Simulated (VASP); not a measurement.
# NbH2 (Fm-3m) in VASP: notebook, part 2 of 2

VASP 6.6.1.

**4. Single point, PBE**

The input, INCAR:

```
SYSTEM = NbH2
PREC     = Low            ! precision mode
ENCUT    = 450            ! plane-wave cutoff, eV
EDIFF    = 1E-6           ! SCF threshold, eV
ISMEAR   = 1              ! smearing method
SIGMA    = 0.15           ! smearing width, eV
LREAL    = .FALSE.        ! projectors in reciprocal space
LASPH    = .TRUE.         ! aspherical terms in the spheres
NELM     = 100            ! most SCF steps
ALGO     = Normal         ! electronic algorithm
ISIF     = 2              ! what is computed and relaxed
LWAVE    = .FALSE.        ! write WAVECAR
LCHARG   = .FALSE.        ! write CHGCAR
GGA      = PE             ! functional
ADDGRID  = .FALSE.
```

The input, KPOINTS:

```
Automatic mesh
0
G
  11 11 11
  0 0 0
```

The input, POSCAR:

```
NbH2
1.0
    0.0000000000      2.2815000000      2.2815000000
    2.2815000000      0.0000000000      2.2815000000
    2.2815000000      2.2815000000      0.0000000000
Nb H
1 2
Direct
    0.0024570000     -0.0038000000      0.0209360000
    0.7672060000      0.7617910000      0.7088750000
    0.2412590000      0.2701910000      0.2390720000
```

Potentials or basis: VASP PAW PBE potentials, release 64 (Nb_sv, H).

The run is started by

```sh
$ cat potpaw_PBE.64/Nb_sv/POTCAR potpaw_PBE.64/H/POTCAR > POTCAR
$ mpirun -np 1 vasp_std > vasp.out
```

OUTCAR:

```text
SYSTEM = NbH2
   PREC = Low
   ENCUT = 450
   EDIFF = 1E-6
   ISMEAR = 1
   LREAL = .FALSE.
   LASPH = .TRUE.
   NELM = 100
   ISIF = 2
   GGA = PE

 Found    666 irreducible k-points:

 Following reciprocal coordinates:
            Coordinates               Weight
  0.000000  0.000000  0.000000      1.000000
  0.090909  0.000000  0.000000      2.000000
  0.000000  0.090909  0.000000      2.000000
  0.000000  0.000000  0.090909      2.000000
  0.090909  0.090909  0.090909      2.000000
  0.181818  0.000000  0.000000      2.000000
   k-points           NKPTS =    666   k-points in BZ     NKDIM =    666   number of bands    NBANDS=     11
   number of dos      NEDOS =    301   number of ions     NIONS =      3
   total plane-waves  NPLWV =   5832
   dimension x,y,z NGX =    18 NGY =   18 NGZ =   18
   dimension x,y,z NGXF=    18 NGYF=   18 NGZF=   18
   ions per type =               1   2
   NGX,Y,Z   is equivalent  to a cutoff of   9.27,  9.27,  9.27 a.u.
   NGXF,Y,Z  is equivalent  to a cutoff of   9.27,  9.27,  9.27 a.u.
 SYSTEM =  NbH2
   PREC   = low       normal or accurate (medium, high low for compatibility)
   ISTART =      0    job   : 0-new  1-cont  2-samecut
   ICHARG =      2    charge: 1-file 2-atom 10-const
   ISPIN  =      1    spin polarized calculation?
[... 70 lines left out ...]
      8       8.6538      2.00000
      9       9.8698      2.00488
     10      11.2031     -0.00000
     11      11.2087     -0.00000
[... 57 lines left out ...]
 k-point     6 :       0.1818    0.0000    0.0000
  band No.  band energies     occupation
      1     -45.4484      2.00000
      2     -21.4412      2.00000
      3     -21.2852      2.00000
      4     -21.2688      2.00000
      5       0.0735      2.00000
      6       5.5984      2.00000
      7       8.8465      2.00000
      8       8.9569      2.00000
      9      10.9981     -0.00000
     10      11.0329     -0.00000
     11      12.9306     -0.00000

 [... further k-points ...]

------------------------ aborting loop because EDIFF is reached ----------------------------------------

  FORCE on cell =-STRESS in cart. coord.  units (eV):
  Direction    XX          YY          ZZ          XY          YZ          ZX
  --------------------------------------------------------------------------------------
  -------------------------------------------------------------------------------------
  Total        0.0585202     -0.0183824      0.1008358      0.3364065     -0.5187649     -0.1561440
  in kB        3.9475232     -1.2400017      6.8019605     22.6925632    -34.9936916    -10.5328120
  external PRESSURE =       3.1698273 kB  Pullay stress =       0.0000000 kB

 VOLUME and BASIS-vectors are now :
 -----------------------------------------------------------------------------
  energy-cutoff  :      450.00
  volume of cell :       23.75
      direct lattice vectors                 reciprocal lattice vectors
     0.000000000  2.281500000  2.281500000    -0.219154065  0.219154065  0.219154065
     2.281500000  0.000000000  2.281500000     0.219154065 -0.219154065  0.219154065
     2.281500000  2.281500000  0.000000000     0.219154065  0.219154065 -0.219154065

 POSITION                                       TOTAL-FORCE (eV/Angst)
 -----------------------------------------------------------------------------------
      2.32060      0.05337      2.27844        -0.648468     -1.031607      0.628957
      3.35532      3.36768      3.48841         0.680549      0.636365     -0.559601
      1.16188      1.09588      1.16687        -0.032081      0.395242     -0.069356
 -----------------------------------------------------------------------------------
    total drift:                               -0.003045     -0.004728      0.000605

  FREE ENERGIE OF THE ION-ELECTRON SYSTEM (eV)
  ---------------------------------------------------
  free  energy   TOTEN  =       -17.6236588881 eV

  energy  without entropy=      -17.6227731940  energy(sigma->0) =      -17.62336366
```

OSZICAR:

```text
N       E                     dE             d eps       ncg     rms          rms(c)
DAV:   1     0.109136010814E+03    0.10914E+03   -0.75739E+03 14700   0.120E+03
DAV:   2    -0.133293304330E+02   -0.12247E+03   -0.11771E+03 16435   0.425E+02
DAV:   3    -0.187598570099E+02   -0.54305E+01   -0.51121E+01 22982   0.732E+01
DAV:   4    -0.190405863484E+02   -0.28073E+00   -0.27815E+00 20941   0.154E+01
DAV:   5    -0.190505318982E+02   -0.99455E-02   -0.99320E-02 23920   0.249E+00    0.947E+00
DAV:   6    -0.177781332345E+02    0.12724E+01   -0.24662E+00 23690   0.173E+01    0.296E+00
DAV:   7    -0.176265191146E+02    0.15161E+00   -0.54932E-01 23681   0.715E+00    0.830E-01
DAV:   8    -0.176236647653E+02    0.28543E-02   -0.31322E-02 21664   0.246E+00    0.269E-01
DAV:   9    -0.176236968255E+02   -0.32060E-04   -0.33759E-03 25582   0.631E-01    0.783E-02
DAV:  10    -0.176236609434E+02    0.35882E-04   -0.26927E-04 18109   0.183E-01    0.170E-02
DAV:  11    -0.176236604235E+02    0.51984E-06   -0.16709E-05 24160   0.441E-02    0.484E-03
DAV:  12    -0.176236588886E+02    0.15349E-05   -0.45203E-06 22892   0.276E-02    0.265E-03
DAV:  13    -0.176236588881E+02    0.46703E-09   -0.10597E-07 11511   0.409E-03
   1 F= -.17623659E+02 E0= -.17623364E+02  d E =-.885694E-03
```

Hardware: 1 thread of Intel Xeon Platinum 8259CL at 2.50GHz (Skylake/Cascade Lake), shared host.

These settings aren't checked as converged: the numbers below hold their error.

Results:

* Free energy: -17.6237 eV
* Pressure: 0.3 GPa
* Largest force: 1.371 eV/Å
* Band gap on the k mesh: none (metal or under the smearing width)

**5. Single point, PBE**

Edit INCAR of step 4 so:

```diff
@@ -1,3 +1,3 @@
 SYSTEM = NbH2
-PREC     = Low            ! precision mode
+PREC     = Normal         ! precision mode
 ENCUT    = 450            ! plane-wave cutoff, eV
```

KPOINTS is that of step 4.

The input, POSCAR:

```
NbH2
1.0
    0.0000000000      2.2815000000      2.2815000000
    2.2815000000      0.0000000000      2.2815000000
    2.2815000000      2.2815000000      0.0000000000
Nb H
1 2
Direct
    0.0000000000      0.0000000000      0.0000000000
    0.7500000000      0.7500000000      0.7500000000
    0.2500000000      0.2500000000      0.2500000000
```

The run is started by

```sh
$ cat potpaw_PBE.64/Nb_sv/POTCAR potpaw_PBE.64/H/POTCAR > POTCAR
$ mpirun -np 1 vasp_std > vasp.out
```

These settings aren't checked as converged: the numbers below hold their error.

What came out:

| Quantity | Value |
| --- | --- |
| Free energy | -17.7231 eV |
| Pressure | -1.2 GPa |
| Band gap on the k mesh | none (metal or under the smearing width) |

**6. Single point, PBE**

INCAR is that of step 5.

KPOINTS is that of step 5.

The input, POSCAR:

```
NbH2
1.0
    0.0000000000      2.2815000000      2.2815000000
    2.2815000000      0.0000000000      2.2815000000
    2.2815000000      2.2815000000      0.0000000000
Nb H
1 2
Direct
    0.0024570000     -0.0038000000      0.0209360000
    0.7672060000      0.7617910000      0.7088750000
    0.2412590000      0.2701910000      0.2390720000
```

Potentials or basis: VASP PAW PBE potentials, release 64 (Nb_sv, H).

The run is started by

```sh
$ cat potpaw_PBE.64/Nb_sv/POTCAR potpaw_PBE.64/H/POTCAR > POTCAR
$ mpirun -np 1 vasp_std > vasp.out
```

The run converged, but some of its settings lie outside the range that counts as converged, so its numbers aren't taken as properties of the crystal.

Results:

* Free energy: -17.6238 eV
* Pressure: 0.3 GPa
* Largest force: 1.369 eV/Å
* Band gap on the k mesh: none (metal or under the smearing width)
